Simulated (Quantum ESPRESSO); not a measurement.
A calculation with Quantum ESPRESSO 7.5 of AgAu (native input, structure typed inline):

The input pw.in:

```
&CONTROL
  calculation = 'scf'
  prefix = 'pwscf'
  outdir = './tmp'
  pseudo_dir = './pseudo'
  tprnfor = .true.
  tstress = .true.
  disk_io = 'low'
/
&SYSTEM
  ibrav = 0
  celldm(1) = 8
  nat = 2
  ntyp = 2
  ecutwfc = 56
  ecutrho = 448
  nbnd = 22
  occupations = 'smearing'
  smearing = 'fd'
  degauss = 0.00367493
/
&ELECTRONS
  conv_thr = 4d-10
  electron_maxstep = 120
  mixing_beta = 0.5
/
ATOMIC_SPECIES
Au   196.9666 au_pbesol_v1.uspp.F.UPF
Ag   107.8682 ag_pbesol_v1.4.uspp.F.UPF
CELL_PARAMETERS alat
  0.6933326244084   0.0000000000000   0.0000000000000
 -0.3466663122160   0.6004436660175   0.0000000000000
  0.0000000000000   0.0000000000000   1.1094830222340
ATOMIC_POSITIONS crystal
Au     0.6666666667    0.3333333333    0.0000000000
Ag     0.0000000000    0.0000000000    0.5000000000
K_POINTS automatic
10 10 6 0 0 0
```

The input pp_density.in:

```
&INPUTPP
  prefix = 'pwscf'
  outdir = './tmp'
  filplot = 'density.dat'
  plot_num = 0
/
&PLOT
  nfile = 1
  filepp(1) = 'density.dat'
  iflag = 3
  output_format = 6
  fileout = 'density.cube'
/
```

The input pp_potential.in:

```
&INPUTPP
  prefix = 'pwscf'
  outdir = './tmp'
  filplot = 'potential.dat'
  plot_num = 11
/
&PLOT
  nfile = 1
  filepp(1) = 'potential.dat'
  iflag = 3
  output_format = 6
  fileout = 'potential.cube'
/
```

Potentials or basis: GBRV 1.5 PBEsol.

Command:

```sh
$ OMP_NUM_THREADS=1 mpirun -n 2 pw.x -nk 2 -in pw.in > pw.out
$ OMP_NUM_THREADS=1 mpirun -n 1 pp.x -in pp_density.in > pp_density.out
$ OMP_NUM_THREADS=1 mpirun -n 1 pp.x -in pp_potential.in > pp_potential.out
```

The cell comes from a database or a generator and needn't be the stable form of this composition.

Task: Write the same calculation in another form: ASE script, Cartesian positions.

Result: As run:

File run.py:

```python
import numpy as np
from ase.calculators.espresso import Espresso, EspressoProfile
from ase.io import read

atoms = read('AgAu.xyz')

input_data = {
    'control': {'calculation': 'scf', 'prefix': 'pwscf', 'outdir': './tmp', 'tprnfor': True, 'tstress': True, 'disk_io': 'nowf'},
    'system': {'ecutwfc': 56.0, 'ecutrho': 448.0, 'nbnd': 22, 'occupations': 'smearing', 'smearing': 'fd', 'degauss': 0.00367493},
    'electrons': {'conv_thr': 4e-10, 'electron_maxstep': 120, 'mixing_beta': 0.5},
}
pseudopotentials = {'Au': 'au_pbesol_v1.uspp.F.UPF', 'Ag': 'ag_pbesol_v1.4.uspp.F.UPF'}
profile = EspressoProfile(command='mpirun -n 2 pw.x -nk 2', pseudo_dir='pseudo')
dft = Espresso(profile=profile, input_data=input_data, pseudopotentials=pseudopotentials, kpts=(10, 10, 6), koffset=(0, 0, 0))
atoms.calc = dft

print(f'energy {atoms.get_potential_energy():.8f} eV')
print('forces (eV/A)')
print(np.round(atoms.get_forces(), 6))
print('stress (eV/A^3, Voigt)')
print(np.round(atoms.get_stress(), 8))
print(f'Fermi level {dft.get_fermi_level():.4f} eV')
```

File AgAu.xyz:

```xyz
2
Lattice="2.9351665953 0.0000000000 0.0000000000 -1.4675832977 2.5419288359 0.0000000000 0.0000000000 0.0000000000 4.6969050500" Properties=species:S:1:pos:R:3 pbc="T T T"
Au     1.4675832978      0.8473096119      0.0000000000
Ag     0.0000000000      0.0000000000      2.3484525250
```

Potentials or basis: GBRV 1.5 PBEsol.

Launch:

```sh
$ OMP_NUM_THREADS=1 python run.py
```

Both were run:

|  | native input, structure typed inline | ASE script, Cartesian positions |
| --- | --- | --- |
| Pressure | -5.2 GPa | -5.2 GPa |
| Band gap on the k mesh | none (metal or under the smearing width) | none (metal or under the smearing width) |

Keys that steer only the numerical path or the files written may differ.

Timing: of two timed runs behind this (PBEsol single point; inputs of 2 atoms), the shorter needed 20 s of wall time and the longer 23 s, on 2 MPI ranks of Arm Neoverse V2. The hosts were shared with other jobs, which can slow a run.
